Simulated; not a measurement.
# NiSe (R3m): single point with PBE

Aim: the single point of NiSe with PBE.

Everything below comes from runs of the program. Logs are shortened: lines on timing, memory, paths and dates and some standing lists are left out, and cuts for length are marked.

## Step 1: The structure

It takes space group R3m (No. 160, trigonal). Conventional cell: a = 9.946 Å, b = 9.946 Å, c = 3.316 Å, α = 90.00°, β = 90.00°, γ = 120.00°. Se (site symmetry m) has 5 Ni at 2.37 to 2.46 Å as nearest neighbours. Ni (site symmetry m) is surrounded by 5 Se at 2.37 to 2.46 Å and 2 Ni at 2.54 Å.

Measurements of this composition are mostly on another form, of space group No. 194.

## Step 2: Single point, PBE, collinear spin, ferromagnetic start

File input.yaml:

```yaml
crystal:
  lattice:
    - [4.9729293444, 2.8711220957, 1.1053224391]
    - [-4.9729293444, 2.8711220957, 1.1053224391]
    - [0.0, -5.7422441913, 1.1053224391]
  atoms:
    - { symbol: Se, position: [0.27540631, 0.61414697, 0.27540631] }
    - { symbol: Se, position: [0.27540631, 0.27540631, 0.61414697] }
    - { symbol: Se, position: [0.61414697, 0.27540631, 0.27540631] }
    - { symbol: Ni, position: [0.99279585, 0.73745072, 0.99279585], spin: 2.5 }
    - { symbol: Ni, position: [0.99279585, 0.99279585, 0.73745072], spin: 2.5 }
    - { symbol: Ni, position: [0.73745072, 0.99279585, 0.99279585], spin: 2.5 }
hamiltonian:
  xc: pbe
  pseudopotentials: { kind: paw }
magnetization:
  spin_polarized: true
kpoints:
  mp_grid: { grid: [9, 9, 9] }
scf:
  occupations: { method: fermi_dirac, width: 0.05 }
output:
  forces: true
  stress: true
  eigenvalues: true
  write_density: true
  write_potential: true
  elf: true
  volumetric_format: npy
```

Potentials or basis: built-in PAW.

On the command line:

```
> dft run input.yaml --threads 2 --pin off --max-ram 5120MiB --backend cpu --events-out ev --progress --plain --runs-dir out
```

Log:

```text
Warning: where an SCF of this run starts from atoms to list the orders of its open shells, Ni (sites 3, 4, 5, from 0) starts with 2.00 μB on its 3d shell, in the place of the 2.50 μB that the deck gives it: its open shells can hold no more by Hund's first rule. To start from spheres of the given moment, type scf.initial_density.shell_occupations: []
Warning: RAYON_NUM_THREADS=2 ignored (pool sized by the plan → 2); use --threads N
Engine: dft, x86_64-unknown-linux-gnu
Pseudopotentials: kind: paw
Pseudopotential: Se, paw, valence charge 16, recommended cutoff 420 eV (normal), Se.paw
Pseudopotential: Ni, paw, valence charge 18, recommended cutoff 420 eV (normal), Ni.paw
Functional definition: PBE
  parameter kappa = 0.804
  parameter beta = 0.06672455060314922
  exchange = pbe_x(kappa = kappa, mu = beta*pi^2/3)
  correlation = pbe_c(beta = beta)
Crystal: 6 atoms, lattice volume = 94.690 Å³
Basis set: ecut = 420 eV, 1857 PW (Γ), exchange–correlation on 80×80×80 points (8 copies of the dense FFT grid, shifted against one another)
Bands: 66, of which v1, the nominal top of the filled ones, is band 51 counted from 1 (50 counted from 0)
Symmetry: 6 space group operations
Space group: R3m (ITA 160), of the structure as read, at distance tolerance 4.6e-5 Å
Magnetic group: BNS 160.65 (UNI 1295), of the structure as read, at distance tolerance 4.6e-5 Å
k-points: 85 of 729 (time reversal used)
Non-local potential: Se, projectors of the file, l = 0: 2, l = 1: 2, l = 2: 3, l = 3: 1
Non-local potential: Ni, projectors of the file, l = 0: 3, l = 1: 2, l = 2: 3, l = 3: 1
PAW form: soft (Blöchl's): semilocal exchange-correlation on the pseudo side does not see the compensation charge
PAW one-centre angular grid: Se, 590 points (default); XC on 64 Gauss nodes
PAW one-centre angular grid: Ni, 590 points (default); XC on 64 Gauss nodes
Initial density: superposition of atomic densities (chi_scale 0.1, normalization cell)
Starting moments: Σ|m| = 7.5 μB on 3 of 6 sites
Initial wavefunctions: pseudopotential atomic-orbital guess
Functional: x = pbe(κ = 0.804, μ = 0.2195149727645171), c = pbe(β = 0.06672455060314922)
iter 1 solved again at ethr=1.34e-3 eV; its pass at ethr=3.10e-3 eV (dr2=1.37e0 eV) is discarded
SCF iter   1: F=—  HF=-33924.135086 eV  |F-HF|=—  |Δ(HF+E_count)|=         —  Δρ=1.50e-1 (↑1.33e-1 ↓1.50e-1)  dr2=1.38e0  dr2_m=1.70e1  M=0.771 μB ∫|m|=0.991 μB  β_m=0.30  ethr=1.34e-3  ⟨swp⟩=1.3  Hψ=52256  notcnv=0
[... 25 lines left out ...]
Internal energy: -33928.063634 eV  (E = F + TS)
E sigma→0 (E₀):  -33928.078926 eV
Entropy (-TS):   -0.030584 eV (-5.097 meV/atom)
Fermi energy:    13.693597 eV
--- Per-component energies (eV) ---
  E_band       = -2036.656421
  E_kinetic    = 1208.230897
  E_local      = -19165.678943  (includes V_loc(G=0)·N_el)
  E_nonlocal   = 137.561040
  E_hartree    = 8675.950798
  E_xc         = -567.059819
  E_vxc        = -623.021616  (∫ρ·V_xc dr)
  E_paw        = -10637.942781  (= ΣΔE_a)
  E_vpaw       = -945.667902  (= ΣTr[D̂ρ^β])
  E_aug_tail   = -0.000076  (compensation charges beyond the density's cutoff)
  E_ewald      = -13579.124750
  E_smearing   = -0.030584  (= −TS)
  E_closure    = -0.000000  (closes the sum)
  Σ components = -33928.094218   (vs F -33928.094218, Δ=0.00e0)
--- Forces (eV/Å), atoms counted from 1 ---
  atom   1  Se    -0.12221223     0.07055927     0.05158323
  atom   2  Se     0.00000000    -0.14111853     0.05158323
  atom   3  Se     0.12221223     0.07055927     0.05158323
  atom   4  Ni     0.13590100    -0.07846248    -0.05157455
  atom   5  Ni    -0.00000000     0.15692496    -0.05157455
  atom   6  Ni    -0.13590100    -0.07846248    -0.05157455
  max |Σ_I F_I| component: 2.60e-5 eV/Å
--- Stress (GPa, compression-positive) ---
        2.651600      -0.000000      -0.000000
        0.000000       2.651600       0.000000
       -0.000000       0.000000       2.962013
  P = ⅓ Tr σ = 2.7551 GPa (27.551 kbar)
--- Band table (eV; the first three rows and the last of 170) ---
  k-point 0 ↑: bands = ["-89.7097", "-89.7032", "-89.7032", "-50.1994", "-50.1994", "-50.1808", "-50.1748", "-50.1739", "-50.1739", "-50.0348", "-49.9787", "-49.9787", "-34.8413", "-34.8408", "-34.8408", "-34.8382", "-34.8379", "-34.8379", "-34.8313", "-34.8313", "-34.8304", "-34.8217", "-34.8217", "-34.8211", "-34.8204", "-34.8202", "-34.8202", "-1.9164", "-0.0071", "-0.0071", "7.4889", "7.4889", "7.5446", "8.5305", "9.8885", "9.8885", "10.3627", "10.3627", "10.3684", "10.6220", "11.2906", "11.6575", "11.6575", "11.6855", "12.0126", "12.0126", "12.2617", "12.2617", "12.9461", "13.5230", "14.5843", "14.5843", "14.7576", "14.7576", "16.9887", "19.7844", "19.7844", "21.1954", "22.0263", "22.2904", "22.2904", "23.0321", "23.0321", "23.7712", "23.9479", "24.1255"]
  k-point 1 ↑: bands = ["-89.7097", "-89.7031", "-89.7031", "-50.1993", "-50.1993", "-50.1812", "-50.1748", "-50.1743", "-50.1743", "-50.0348", "-49.9787", "-49.9787", "-34.8411", "-34.8407", "-34.8406", "-34.8382", "-34.8377", "-34.8377", "-34.8314", "-34.8314", "-34.8305", "-34.8218", "-34.8217", "-34.8211", "-34.8203", "-34.8201", "-34.8201", "-1.7809", "0.0382", "0.0505", "7.3865", "7.5608", "7.8971", "8.6924", "9.6246", "9.6509", "10.0024", "10.2733", "10.3629", "10.6221", "11.2853", "11.6910", "11.7396", "11.7806", "11.9691", "11.9816", "12.2441", "12.2813", "13.0001", "13.0663", "13.7903", "13.8461", "14.9558", "15.0027", "17.9256", "20.1381", "20.5577", "20.7383", "21.3411", "21.6252", "22.4262", "23.0484", "23.0591", "23.4167", "23.9014", "24.3911"]
  k-point 2 ↑: bands = ["-89.7096", "-89.7031", "-89.7031", "-50.1992", "-50.1992", "-50.1824", "-50.1754", "-50.1754", "-50.1746", "-50.0347", "-49.9786", "-49.9786", "-34.8408", "-34.8404", "-34.8404", "-34.8380", "-34.8372", "-34.8372", "-34.8316", "-34.8315", "-34.8306", "-34.8219", "-34.8218", "-34.8211", "-34.8201", "-34.8199", "-34.8198", "-1.3986", "0.1551", "0.2054", "7.4657", "7.7835", "8.3332", "8.8743", "8.9619", "9.0434", "9.2029", "10.0908", "10.3331", "10.7184", "11.3475", "11.7256", "11.7609", "11.8412", "11.9768", "12.0383", "12.2290", "12.3343", "12.6338", "12.9991", "13.0912", "13.2459", "14.8727", "15.0102", "18.3942", "19.2237", "19.2814", "20.2241", "22.1957", "22.5423", "22.8909", "22.9106", "23.5452", "23.5954", "24.1754", "24.2098"]
  k-point 84 ↓: bands = ["-89.7095", "-89.7030", "-89.7030", "-50.1991", "-50.1991", "-50.1845", "-50.1774", "-50.1774", "-50.1744", "-50.0345", "-49.9785", "-49.9785", "-34.8412", "-34.8402", "-34.8402", "-34.8371", "-34.8360", "-34.8360", "-34.8315", "-34.8315", "-34.8313", "-34.8222", "-34.8222", "-34.8206", "-34.8198", "-34.8193", "-34.8193", "0.0322", "0.1582", "0.2197", "6.7054", "7.2740", "7.3184", "8.3676", "8.9659", "9.0951", "9.9259", "9.9764", "10.1941", "11.0159", "11.3834", "11.6084", "11.6362", "11.9755", "11.9841", "12.0813", "12.2037", "12.2097", "12.4356", "12.8458", "12.9668", "13.9804", "14.1781", "15.1646", "17.0372", "18.4379", "18.5448", "20.1703", "20.3005", "20.5213", "21.4178", "21.5198", "21.9126", "22.7688", "23.5128", "23.6647"]
```

v_z.tsv:

```text
# z_ang	v_es[eV]	v_tot_up[eV]	v_tot_dn[eV]
# format = dft-planar-average/11
# xc	pbe
# density_cutoff_ev	1680
# datasets	Se=:simpson_from_first_knot:soft	Ni=:simpson_from_first_knot:soft
# lattice	4.972929344	2.871122096	1.105322439
# lattice	-4.972929344	2.871122096	1.105322439
# lattice	0.000000000	-5.742244191	1.105322439
# sites	6
# site	34	-1.684533368	0.972565794	1.287655975
# site	34	0.000000000	-1.945131587	1.287655976
# site	34	1.684533368	0.972565794	1.287655975
# site	28	1.269813290	-0.733127045	3.009839889
# site	28	0.000000000	1.466254090	3.009839889
# site	28	-1.269813290	-0.733127045	3.009839889
0.000000	5.023937e0	-6.626176e0	-6.626176e0
0.146191	4.874686e0	-6.792111e0	-6.792112e0
0.292383	4.853550e0	-6.809243e0	-6.809243e0
0.438574	5.034674e0	-6.611675e0	-6.611675e0
0.584766	5.441802e0	-6.188789e0	-6.188789e0
0.730957	6.040416e0	-5.583877e0	-5.583877e0
[... 32 lines left out ...]
5.555275	5.373981e0	-6.178443e0	-6.178443e0
5.701467	5.213453e0	-6.397752e0	-6.397752e0
```

It took 1.7 min on 2 threads of Intel Xeon at 2.70GHz, shared host; peak memory 0.97 GiB.

What came out:

- Free energy: -33928.0942 eV
- Pressure: 2.8 GPa
- Largest force: 0.165 eV/Å
- Band gap on the k mesh: none (metal or under the smearing width)
- Net moment: 0.00 μB per cell
- Absolute moment: 0.00 μB per cell

Forces on the atoms (eV/Å):
```
Se  -0.122  0.071  0.052
Se   0.000 -0.141  0.052
Se   0.122  0.071  0.052
Ni   0.136 -0.078 -0.052
Ni   0.000  0.157 -0.052
Ni  -0.136 -0.078 -0.052
```

Levels at points of the mesh, in eV from the Fermi level:
Spin up:
```tsv
k point	band 49	band 50	band 51	band 52	band 53	band 54
(0.00, 0.00, 0.00)	-0.75	-0.17	0.89	0.89	1.06	1.06
```
Spin down:
```csv
k point,band 47,band 48,band 49,band 50,band 51,band 52,band 53,band 54,band 55,band 56
"(0.00, 0.00, 0.00)",-1.43,-1.43,-0.75,-0.17,0.89,0.89,1.06,1.06,3.30,6.09
```

Caveat: the starting moments collapsed, and a magnetic state may lie lower; the starting moments weren't kept. With open d or f shells a metallic result of PBE can be an artefact of self-interaction; +U or a hybrid may open a gap.
